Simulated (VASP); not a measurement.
Runs of VASP 6.6.1 on ZnPt. Symmetry: P4/mmm, No. 123, tetragonal system. Conventional cell: a = 2.864 Å, b = 2.864 Å, c = 3.510 Å, α = 90.00°, β = 90.00°, γ = 90.00°. Around Pt (site symmetry 4/mmm) lie 8 Zn at 2.68 Å and 4 Pt at 2.86 Å. Zn (site symmetry 4/mmm) is surrounded by 8 Pt at 2.68 Å and 4 Zn at 2.86 Å. 

```tsv
level	further INCAR settings	pressure (GPa)
PW91	ALGO = Fast; EDIFF = 1e-07	4.0
PBE	ALGO = Fast; EDIFF = 1e-07	2.9
r2SCAN	ALGO = Normal; EDIFF = 1e-07	(b)
AM05	ALGO = Fast; EDIFF = 1e-07	-6.3
SCAN	ALGO = Normal; EDIFF = 1e-07	(a)
```

Alike in all rows: task band structure; potentials or basis VASP PAW PBE potentials, release 64 (Pt, Zn); no spin polarisation; cell as given; k mesh 9 × 9 × 8; cutoff (eV) 520; smearing fermi-dirac 0.05 eV.

**Question.** Fill in the values left out.

**Answer.** (a) -8.6; (b) -2.3.

Caveats: the PAW data sets were made with another functional, which shifts forces and pressure a little (some runs).

Cost: 5 timed runs behind this (inputs of 2 atoms) needed 2.1 to 9.4 min of wall time each (median 2.2 min), on one MPI rank of AMD EPYC 7571. Of these: AM05 band structure, 2.1 min; SCAN band structure, 9.4 min. Each time covers all that its run computed. The hosts were shared with other jobs, which can slow a run.
